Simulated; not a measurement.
# LaMg3: a relaxation

The task, for LaMg3: find the bulk's equilibrium cell.

Program: an electronic-structure code. Level of theory: DFT PBE, scalar-relativistic, plane waves, PAW. These are calculated values, not measurements.

2 further runs of the same task are left out: 1 that didn't finish, 1 set aside as unsound or not needed.

**Experimental background.**

“Magnetic properties of the heavy fermion antiferromagnet CeMg3”, 2010, arxiv:1011.5414 reports, for a bulk crystal of LaMg3: lattice constant a 7.468 Å.

How close the calculation comes is told below.

**1. The starting structure**

Symmetry: Fm-3m, No. 225, cubic system. The conventional cell has a = 7.493 Å, b = 7.493 Å, c = 7.493 Å, α = 90.00°, β = 90.00°, γ = 90.00°. La (site symmetry m-3m) is surrounded by 8 Mg at 3.24 Å. Around Mg (site symmetry m-3m) lie 8 Mg at 3.24 Å. Mg (site symmetry -43m) has 4 La at 3.24 Å and 4 Mg at 3.24 Å as nearest neighbours.

Structure file:

```cif
data_structure
_symmetry_space_group_name_H-M 'Fm-3m'
_symmetry_Int_Tables_number 225
_cell_length_a 7.4930
_cell_length_b 7.4930
_cell_length_c 7.4930
_cell_angle_alpha 90.000
_cell_angle_beta 90.000
_cell_angle_gamma 90.000
_cell_volume 420.69
loop_
_atom_site_label
_atom_site_type_symbol
_atom_site_symmetry_multiplicity
_atom_site_Wyckoff_symbol
_atom_site_fract_x
_atom_site_fract_y
_atom_site_fract_z
_atom_site_occupancy
La1 La 4 a 0.00000 0.00000 0.00000 1
Mg1 Mg 4 b 0.50000 0.00000 0.00000 1
Mg2 Mg 8 c 0.25000 0.75000 0.75000 1
```

**2. Probe: one point at the start**

input.yaml reads:

```yaml
crystal:
  lattice:
    - [0.0, 3.7464986578, 3.7464986578]
    - [3.7464986578, 0.0, 3.7464986578]
    - [3.7464986578, 3.7464986578, 0.0]
  atoms:
    - { symbol: La, position: [0.0, 0.0, 0.0] }
    - { symbol: Mg, position: [0.5, 0.5, 0.5] }
    - { symbol: Mg, position: [0.25, 0.25, 0.25] }
    - { symbol: Mg, position: [0.75, 0.75, 0.75] }
basis:
  ecutwfc: 420
kpoints:
  mp_grid: { grid: [4, 4, 4] }
hamiltonian:
  xc: pbe
scf:
  occupations: { method: gaussian, width: 0.1 }
output:
  forces: true
  stress: true
  eigenvalues: true
```

Launch:

```
dft run input.yaml --threads 4 --pin off --max-ram 10240MiB --backend cpu --events-out ev --progress --plain --runs-dir out
```

The program printed, cut to the lines that bear on the results:

```text
[...]
SCF converged after 6 iterations
Free energy (F): -12022.043916 eV
[...]
E sigma→0 (E₀):  -12022.041449 eV
Entropy (-TS):   -0.004935 eV (-1.234 meV/atom)
Fermi energy:    7.298924 eV
[...]
--- Forces (eV/Å), atoms counted from 1 ---
  atom   1  La    -0.00000000     0.00000000     0.00000000
  atom   2  Mg     0.00000000    -0.00000000     0.00000000
  atom   3  Mg     0.00000000     0.00000000     0.00000000
  atom   4  Mg     0.00000000     0.00000000     0.00000000
[...]
--- Stress (GPa, compression-positive) ---
        0.429883       0.000000       0.000000
        0.000000       0.429883       0.000000
        0.000000      -0.000000       0.429883
  P = ⅓ Tr σ = 0.4299 GPa (4.299 kbar)
--- Band table (eV; the first three rows and the last of 8) ---
  k-point 0: bands = ["-68.2012", "-68.2008", "-68.1945", "-34.9574", "-34.9574", "-34.9574", "-34.9569", "-34.9569", "-34.9569", "-34.9439", "-34.9439", "-34.9439", "-25.4815", "-9.2109", "-9.2109", "-9.2109", "1.7099", "6.6315", "6.6315", "6.6315", "8.2298", "8.2298", "8.2815", [...]
[...]
```

It took 0.53 s on 4 threads of Arm Neoverse V1, shared host; peak memory 0.36 GiB.

The probe gives pressure 0.4 GPa, largest force 0.00 eV/Å, gap on this mesh none (metal). The gap decides the next run's mesh: 10×10×10 points.

**3. Relaxing cell and atoms**

input.yaml, as its differences from that of step 2:

```diff
@@ -13,3 +13,3 @@
 kpoints:
-  mp_grid: { grid: [4, 4, 4] }
+  mp_grid: { grid: [10, 10, 10] }
 hamiltonian:
@@ -22 +22,10 @@
   eigenvalues: true
+  write_density: true
+  write_potential: true
+  elf: true
+  volumetric_format: npy
+relax:
+  adjacent_minimum: "off"
+  f_tol: 0.005
+  max_steps: 80
+  cell: { stress_tol: 0.05 }
```

Launch:

```
dft run input.yaml --threads 4 --pin off --max-ram 10240MiB --backend cpu --events-out ev --progress --plain --runs-dir out
```

The program printed:

```text
Warning: RAYON_NUM_THREADS=4 ignored (pool sized by the plan → 4); use --threads N
Engine: dft, aarch64-unknown-linux-gnu
Pseudopotentials: kind: paw
Pseudopotential: La, paw, valence charge 11, recommended cutoff 420 eV (normal), La.paw
Pseudopotential: Mg, paw, valence charge 10, recommended cutoff 420 eV (normal), Mg.paw
Functional definition: PBE
  parameter kappa = 0.804
  parameter beta = 0.06672455060314922
  exchange = pbe_x(kappa = kappa, mu = beta*pi^2/3)
  correlation = pbe_c(beta = beta)
Crystal: 4 atoms, lattice volume = 105.174 Å³
Basis set: ecut = 420 eV, 2085 PW (Γ), exchange–correlation on 72×72×72 points (8 copies of the dense FFT grid, shifted against one another)
Bands: 25, of which v1, the nominal top of the filled ones, is band 21 counted from 1 (20 counted from 0)
Symmetry: 48 space group operations
Space group: Fm-3m (ITA 225), of the structure as read, at distance tolerance 4.7e-5 Å
k-points: 47 of 1000
Non-local potential: La, projectors of the file, l = 0: 3, l = 1: 2, l = 2: 2, l = 3: 3
Non-local potential: Mg, projectors of the file, l = 0: 3, l = 1: 2, l = 2: 1
PAW form: soft (Blöchl's): semilocal exchange-correlation on the pseudo side does not see the compensation charge
PAW one-centre angular grid: La, 590 points (default); XC on 64 Gauss nodes
PAW one-centre angular grid: Mg, 110 points (default); XC on 64 Gauss nodes
Initial density: superposition of atomic densities (neutral atoms: chi_scale 0, normalization atom), corrected by the library's trained network
Initial wavefunctions: pseudopotential atomic-orbital guess
Functional: x = pbe(κ = 0.804, μ = 0.2195149727645171), c = pbe(β = 0.06672455060314922)
SCF iter   1: F=—  HF=-12022.045738 eV  |F-HF|=—  |Δ(HF+E_count)|=         —  Δρ=1.22e-3  dr2=3.41e-3  ethr=1.77e-3  ⟨swp⟩=5.1  Hψ=4616  notcnv=0
preconditioner: auto → Kerker (q_TF=auto, 2.332 Å⁻¹)  [metal: Δε(μ)=0.057 eV  Ē_g=3.301 eV  σ=0.100 eV  W_gap=0.31  n_scr=14 (ndim 8)  ℏωp=10.9 eV  f_vac=0.000  D(μ)=2.42/eV (n_scr^D=14)]
SCF iter   2: F=—  HF=-12022.045672 eV  |F-HF|=—  |Δ(HF+E_count)|=   6.63e-5  Δρ=7.91e-4  dr2=1.63e-3  ethr=8.31e-6  ⟨swp⟩=2.0  Hψ=1887  notcnv=0
SCF iter   3: F=—  HF=-12022.045360 eV  |F-HF|=—  |Δ(HF+E_count)|=   3.11e-4  Δρ=1.06e-4  dr2=1.51e-5  ethr=3.96e-6  ⟨swp⟩=2.0  Hψ=1386  notcnv=0
SCF iter   4: F=—  HF=-12022.045363 eV  |F-HF|=—  |Δ(HF+E_count)|=   2.60e-6  Δρ=3.60e-5  dr2=2.40e-6  ethr=3.68e-8  ⟨swp⟩=2.0  Hψ=1589  notcnv=0
SCF iter   5: F=—  HF=-12022.045363 eV  |F-HF|=—  |Δ(HF+E_count)|=   5.12e-7  Δρ=1.03e-5  dr2=1.84e-7  ethr=5.85e-9  ⟨swp⟩=2.0  Hψ=1396  notcnv=0
SCF iter   6: F=-12022.045363 eV  HF=-12022.045363 eV  |F-HF|=2.21e-9  |Δ(HF+E_count)|=   5.55e-8  Δρ=2.19e-6  dr2=5.90e-9  ethr=2.44e-10  ⟨swp⟩=11.2  Hψ=8166  notcnv=0
SCF 1 converged in 6 iterations: F = -12022.045363 eV  dr2 = 5.90e-9
relax step   1: F+E_penalty+E_count = -12022.04536253 eV  Δ(F+E_penalty+E_count) = +0.000e0 eV  max|allowed force component| = 4.626e-18 eV/Å  Δτ_max = 0.0000 Å  P = +0.226 GPa  Ω = 105.174 Å³  (6 SCF iters, dr2 threshold 1.00e-7 eV, accepted)
Crystal: 4 atoms, lattice volume = 105.768 Å³
Initial density: handed on by an earlier stage of this run
Initial wavefunctions: those handed on with the density
iter 1 solved again at ethr=5.53e-8 eV; its pass at ethr=3.10e-3 eV (dr2=2.27e-5 eV) is discarded
SCF iter   1: F=—  HF=-12022.045804 eV  |F-HF|=—  |Δ(HF+E_count)|=         —  Δρ=1.34e-4  dr2=2.44e-5  ethr=5.53e-8  ⟨swp⟩=3.0  Hψ=7167  notcnv=0
preconditioner: auto → Kerker (q_TF=auto, 2.330 Å⁻¹)  [metal: Δε(μ)=0.052 eV  Ē_g=3.273 eV  σ=0.100 eV  W_gap=0.28  n_scr=14 (ndim 8)  ℏωp=10.8 eV  f_vac=0.000  D(μ)=2.46/eV (n_scr^D=14)]
SCF iter   2: F=—  HF=-12022.045801 eV  |F-HF|=—  |Δ(HF+E_count)|=   3.66e-6  Δρ=8.31e-5  dr2=1.14e-5  ethr=5.53e-8  ⟨swp⟩=1.0  Hψ=1175  notcnv=0
SCF iter   3: F=—  HF=-12022.045795 eV  |F-HF|=—  |Δ(HF+E_count)|=   5.29e-6  Δρ=1.49e-5  dr2=4.50e-7  ethr=2.77e-8  ⟨swp⟩=2.0  Hψ=1404  notcnv=0
SCF iter   4: F=-12022.045795 eV  HF=-12022.045795 eV  |F-HF|=8.40e-10  |Δ(HF+E_count)|=   1.20e-7  Δρ=2.59e-6  dr2=8.90e-9  ethr=3.11e-10  ⟨swp⟩=10.8  Hψ=8425  notcnv=0
SCF 2 converged in 4 iterations: F = -12022.045795 eV  dr2 = 8.90e-9
  Residual-converged pass: ⟨swp⟩=1.0  Hψ=1363  notcnv=0  max |occ|·‖R‖ = 7.0e-9 eV (tolerance 1.0e-8 eV)  dr2=8.90e-9  dr2_onsite=4.04e-9  max |Δocc| = 2.9e-10
relax step   2: F+E_penalty+E_count = -12022.04579513 eV  Δ(F+E_penalty+E_count) = -4.326e-4 eV  max|allowed force component| = 2.082e-17 eV/Å  Δτ_max = 0.0000 Å  P = +0.015 GPa  Ω = 105.768 Å³  energy of the carried Pulay correction = -1.209e-5 eV  (4 SCF iters, dr2 threshold 1.28e-7 eV, accepted)
Initial wavefunctions: pseudopotential atomic-orbital guess (no wavefunctions were taken with the density)
iter 1 solved again at ethr=3.34e-9 eV; its pass at ethr=3.10e-3 eV (dr2=1.37e-6 eV) is discarded
SCF iter   1: F=—  HF=-12022.045803 eV  |F-HF|=—  |Δ(HF+E_count)|=         —  Δρ=1.10e-5  dr2=1.19e-8  ethr=3.34e-9  ⟨swp⟩=5.8  Hψ=9521  notcnv=0
SCF iter   2: F=—  HF=-12022.045807 eV  |F-HF|=—  |Δ(HF+E_count)|=   4.38e-6  Δρ=5.72e-6  dr2=5.20e-9  ethr=2.90e-11  ⟨swp⟩=2.1  Hψ=2093  notcnv=0
SCF iter   3: F=—  HF=-12022.045808 eV  |F-HF|=—  |Δ(HF+E_count)|=   1.36e-7  Δρ=6.63e-7  dr2=4.34e-10  ethr=1.27e-11  ⟨swp⟩=2.5  Hψ=1529  notcnv=0
SCF iter   4: F=—  HF=-12022.045808 eV  |F-HF|=—  |Δ(HF+E_count)|=  7.06e-10  Δρ=2.29e-7  dr2=5.14e-11  ethr=1.06e-12  ⟨swp⟩=2.0  Hψ=2048  notcnv=0
SCF iter   5: F=-12022.045808 eV  HF=-12022.045808 eV  |F-HF|=3.64e-12  |Δ(HF+E_count)|=  6.00e-11  Δρ=4.31e-8  dr2=5.86e-13  ethr=1.00e-12  ⟨swp⟩=6.0  Hψ=4890  notcnv=0
SCF 3 converged in 5 iterations: F = -12022.045808 eV  dr2 = 5.86e-13
relax step   3: F+E_penalty+E_count = -12022.04580750 eV  Δ(F+E_penalty+E_count) = -1.238e-5 eV  max|allowed force component| = 2.776e-17 eV/Å  Δτ_max = 0.0000 Å  P = +0.015 GPa  Ω = 105.768 Å³  stress off target by 1.45e-2 GPa  SCF on the basis re-selected at this cell (its energy is not comparable with the rows above)  (5 SCF iters)
basis re-selected at this cell: Δ(F+E_penalty+E_count) = -1.238e-5 eV, ΔP = -0.000 GPa vs the last step (what re-selecting the basis moved, of the pressure what is left beyond the Pulay correction that the steps carried, after the strain that the cell walked since its last selection, with what the two solves' SCF thresholds leave and, on support functions, any second-order correction that the steps lacked; it is no measure of the basis error at this ecutwfc). This SCF's stress stands 1.45e-2 GPa from its target on what of the cell is left free (relax.cell.stress_tol is 5.00e-2 GPa) and its largest allowed force component is 2.78e-17 eV/Å (relax.f_tol is 5.00e-3 eV/Å): within both
SCF converged after 5 iterations
Free energy (F): -12022.045808 eV
Harris-Foulkes:  -12022.045808 eV  (|F-HF|=3.64e-12)
Internal energy: -12022.033519 eV  (E = F + TS)
E sigma→0 (E₀):  -12022.039663 eV
Entropy (-TS):   -0.012289 eV (-3.072 meV/atom)
Fermi energy:    7.404384 eV
--- Per-component energies (eV) ---
  E_band       = -1098.719419
  E_kinetic    = 416.937123
  E_local      = -5240.656741  (includes V_loc(G=0)·N_el)
  E_nonlocal   = 381.681093
  E_hartree    = 1873.967696
  E_xc         = -224.614221
  E_vxc        = -257.576750  (∫ρ·V_xc dr)
  E_paw        = -6293.118553  (= ΣΔE_a)
  E_vpaw       = -147.039484  (= ΣTr[D̂ρ^β])
  E_aug_tail   = -0.000010  (compensation charges beyond the density's cutoff)
  E_ewald      = -2936.229905
  E_smearing   = -0.012289  (= −TS)
  E_closure    = -0.000000  (closes the sum)
  Σ components = -12022.045808   (vs F -12022.045808, Δ=0.00e0)
--- Forces (eV/Å), atoms counted from 1 ---
  atom   1  La    -0.00000000     0.00000000    -0.00000000
  atom   2  Mg     0.00000000     0.00000000     0.00000000
  atom   3  Mg    -0.00000000     0.00000000    -0.00000000
  atom   4  Mg    -0.00000000    -0.00000000     0.00000000
  max |Σ_I F_I| component: 1.16e-17 eV/Å
--- Stress (GPa, compression-positive) ---
        0.014505      -0.000000      -0.000000
       -0.000000       0.014505      -0.000000
       -0.000000      -0.000000       0.014505
  P = ⅓ Tr σ = 0.0145 GPa (0.145 kbar)
--- Band table (eV; the first three rows and the last of 47) ---
  k-point 0: bands = ["-68.2757", "-68.2753", "-68.2689", "-35.0319", "-35.0319", "-35.0319", "-35.0314", "-35.0314", "-35.0314", "-35.0187", "-35.0187", "-35.0187", "-25.5188", "-9.2475", "-9.2475", "-9.2475", "1.6695", "6.5906", "6.5906", "6.5906", "8.1894", "8.1894", "8.2276", "8.5411", "8.5411"]
  k-point 1: bands = ["-68.2757", "-68.2753", "-68.2689", "-35.0324", "-35.0322", "-35.0322", "-35.0311", "-35.0311", "-35.0308", "-35.0188", "-35.0186", "-35.0186", "-25.5185", "-9.2543", "-9.2484", "-9.2484", "1.7696", "6.3275", "6.6274", "6.6274", "7.9246", "7.9246", "8.3423", "8.5225", "8.7750"]
  k-point 2: bands = ["-68.2756", "-68.2753", "-68.2690", "-35.0328", "-35.0326", "-35.0326", "-35.0308", "-35.0308", "-35.0301", "-35.0191", "-35.0185", "-35.0185", "-25.5179", "-9.2722", "-9.2508", "-9.2508", "2.0610", "5.7757", "6.6721", "6.6721", "7.7188", "7.7188", "8.1915", "8.7456", "8.9699"]
  k-point 46: bands = ["-68.2754", "-68.2754", "-68.2691", "-35.0352", "-35.0333", "-35.0318", "-35.0316", "-35.0291", "-35.0291", "-35.0196", "-35.0186", "-35.0178", "-25.5153", "-9.3001", "-9.2867", "-9.2725", "4.2865", "4.7739", "4.8893", "5.8689", "7.8062", "8.3419", "8.8724", "9.0003", "9.0505"]
--- Relaxed structure (2 steps of the walk, 2 accepted, 1 SCFs on fresh bases) ---
  F+E_penalty+E_count = -12022.04580750 eV   max|allowed force component| = 2.776e-17 eV/Å   (the final SCF, on the basis selected at the relaxed cell)
  cell:  # Å, volume = 105.7683 Å³
    - [-2.547686016447795e-34, 3.7535467128967626, 3.7535467128967626]
    - [3.7535467128967626, 1.528611609868677e-34, 3.7535467128967626]
    - [3.7535467128967626, 3.7535467128967626, -5.09537203289559e-35]
  atoms:
    - { symbol: La, position: [1.1646701170352493e-35, -6.827376548137668e-36, 1.74031166913313e-36] }
    - { symbol: Mg, position: [0.5, 0.5, 0.5] }
    - { symbol: Mg, position: [0.25, 0.25, 0.25] }
    - { symbol: Mg, position: [0.75, 0.75, 0.75] }
```

It took 5.8 s on 4 threads of Arm Neoverse V1, shared host; peak memory 0.48 GiB.

Relaxation path:

```csv
step,E - E(step 1) (eV/cell),largest force component (eV/Å),pressure (GPa),volume (Å³)
1,0.0000,0.0000,0.23,105.17
2,-0.0004,0.0000,0.01,105.77
3,-0.0004,0.0000,0.01,105.77
```

Step 1 is the start. Step 3 repeats the geometry before it on a plane-wave basis chosen anew for that cell, so its energy need not be comparable with the rows above.

Lengths and angles in the start's conventional setting:

|  | before | after | change |
| --- | --- | --- | --- |
| a (Å) | 7.493 | 7.507 | +0.2 % |
| b (Å) | 7.493 | 7.507 | +0.2 % |
| c (Å) | 7.493 | 7.507 | +0.2 % |
| volume (Å³/atom) | 26.29 | 26.44 | +0.6 % |
| shortest distance (Å) | 3.245 | 3.251 | +0.2 % |
| space group (0.01 Å) | Fm-3m | Fm-3m | same |

Forces and stress were held to the start's 48 operations: a distortion of lower symmetry was not tested.

Axes a, b and c in the maps are those of this run's conventional cell (a, b, c = 7.507, 7.507, 7.507 Å).

Density in a lattice plane of the grid's cell (edges 7.51 and 7.51 Å, at 0.000 of the third edge), which holds La and Mg.

Ten even steps from '0' (0.08 e/Å³) to '9' (28.33 e/Å³):
```
000000000001310000000000
000000000000000000000000
000000000000000000000000
000000000000000000000000
000000000000000000000000
000000000000000000000000
000000000000000000000000
000000000000000000000000
310000000000000000000001
950000000000000000000005
310000000000000000000001
000000000000000000000000
000000000000000000000000
000000000000000000000000
000000000000000000000000
000000000000000000000000
000000000000000000000000
000000000000000000000000
000000000001310000000000
000000000005950000000000
```
Columns run along the first of these edges and rows up along the second, over one cell in 24 and 20 even steps from the bottom left corner. Atoms in the plane (fractional): La at (0.00, 0.00), La at (0.50, 0.50), Mg at (0.00, 0.50), Mg at (0.50, 1.00).

ELF in the same plane.

Values, 12 rows by 12 columns:
```
0.74 0.82 0.23 0.29 0.45 0.07 0.33 0.07 0.45 0.28 0.23 0.82
0.41 0.23 0.21 0.55 0.64 0.45 0.24 0.45 0.64 0.55 0.21 0.23
0.18 0.29 0.55 0.67 0.55 0.29 0.18 0.28 0.55 0.67 0.55 0.28
0.24 0.45 0.64 0.55 0.21 0.23 0.41 0.23 0.21 0.55 0.64 0.45
0.33 0.07 0.45 0.29 0.23 0.82 0.74 0.82 0.23 0.28 0.45 0.07
0.17 0.33 0.24 0.18 0.41 0.74 0.03 0.74 0.41 0.18 0.24 0.33
0.33 0.07 0.45 0.28 0.23 0.82 0.74 0.82 0.23 0.29 0.45 0.07
0.24 0.45 0.64 0.55 0.21 0.23 0.41 0.23 0.21 0.55 0.64 0.45
0.18 0.28 0.55 0.67 0.55 0.28 0.18 0.29 0.55 0.67 0.55 0.29
0.41 0.23 0.21 0.55 0.64 0.45 0.24 0.45 0.64 0.55 0.21 0.23
0.74 0.82 0.23 0.28 0.45 0.07 0.33 0.07 0.45 0.29 0.23 0.82
0.03 0.74 0.41 0.18 0.24 0.33 0.17 0.33 0.24 0.18 0.41 0.74
```
Columns run along the first of these edges and rows up along the second, over one cell in 12 and 12 even steps from the bottom left corner. Atoms in the plane (fractional): La at (0.00, 0.00), La at (0.50, 0.50), Mg at (0.00, 0.50), Mg at (0.50, 1.00).

Both are smooth fields of the valence electrons: close to the nuclei they are not physical.

Maxima of ELF outside the ion cores: 0.68 between the atoms, 1.9 Å from Mg; 0.67 on the Mg–Mg line, 1.5 Å from Mg.

**4. What came out**

| quantity | value |
| --- | --- |
| bulk: relaxed cell (conventional) | a = 7.507 Å, b = 7.507 Å, c = 7.507 Å, α = 90.00°, β = 90.00°, γ = 90.00° |
| bulk: space group (0.01 Å) | Fm-3m (No. 225) |
| bulk: volume | 26.44 Å³/atom |

Relaxation raised the bulk's volume by 0.6 %. A measured lattice constant a of LaMg3 is 7.468 Å (“Magnetic properties of the heavy fermion antiferromagnet CeMg3”, 2010, arxiv:1011.5414); the calculated 7.507 Å misses it by +0.5 %. That is the cell relaxed with PBE, without thermal expansion or zero-point motion. The runs treat La without spin-orbit coupling.
